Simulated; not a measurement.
Stiffness of LaHg from strained cells

```
CELL_PARAMETERS angstrom
3.83700 0.00000 0.00000
0.00000 3.83700 0.00000
0.00000 0.00000 3.83700
ATOMIC_POSITIONS crystal
La 0.50000 0.50000 0.50000
Hg 0.00000 0.00000 0.00000
```

Atom numbers follow the list: La1, Hg2.

The cell is COD entry 1523850, as deposited and not checked against the literature; nothing was relaxed.

Spin–orbit coupling is left out, though it moves levels of the heavy atoms by tenths of an eV or more.

Method: DFT, PBE, all-electron LAPW, scalar-relativistic.

Sampling and basis: a Γ-centred 11×11×11 k mesh, Fermi–Dirac smearing of 0.08 eV, basis error target 1 meV/atom, no spin polarisation.

The unstrained cell is at 3.53 GPa. Large strains and very small stresses are left out. Each strain is applied once, with fractional coordinates held (clamped ions), and σ below is the change of stress, positive in tension. One finite strain gives stress–strain coefficients at this pressure with an error of the order of the strain times third-order constants, a few per cent for each per cent of strain. In a metal the k mesh adds noise of tens of per cent to soft shears.

Q: Estimate the stiffness probed by this change, and the stress that it gives: x and y strained by -1.5 %, z held.

A: σxx = -2.15 GPa, σzz = -1.93 GPa and εxx = εyy = -0.0150, so C12 = σzz/(2εxx) = 64 GPa and C11 + C12 = σxx/εxx = 144 GPa.

Q: Estimate the stiffness probed by this change, and the stress that it gives: equal xy, yz and zx engineering shear strains of +1.5 %.

A: σxy = 0.40 GPa and γxy = 2εxy = 0.0150, so C44 (clamped ions) = σxy/γxy = 27 GPa.

Q: What do those two numbers (x and y strained by -1.5 %, z held) give for C11, and is the cell stable to tetragonal shear?

A: C11 = 144 − 64 = 80 GPa and C11 − C12 = 16 GPa: too near zero for one strain to settle the sign.

Cost: 3 timed runs behind this (inputs of 2 atoms) needed 15 to 65 s of wall time each, on one thread of Arm Neoverse V1 or Intel Xeon 6975P-C (Granite Rapids). Launch command: `dft run input.yaml --threads 1 --pin off --max-ram 2048MiB --backend cpu --events-out ev --progress --plain --runs-dir out`. The hosts were shared with other jobs. The program was a development build.
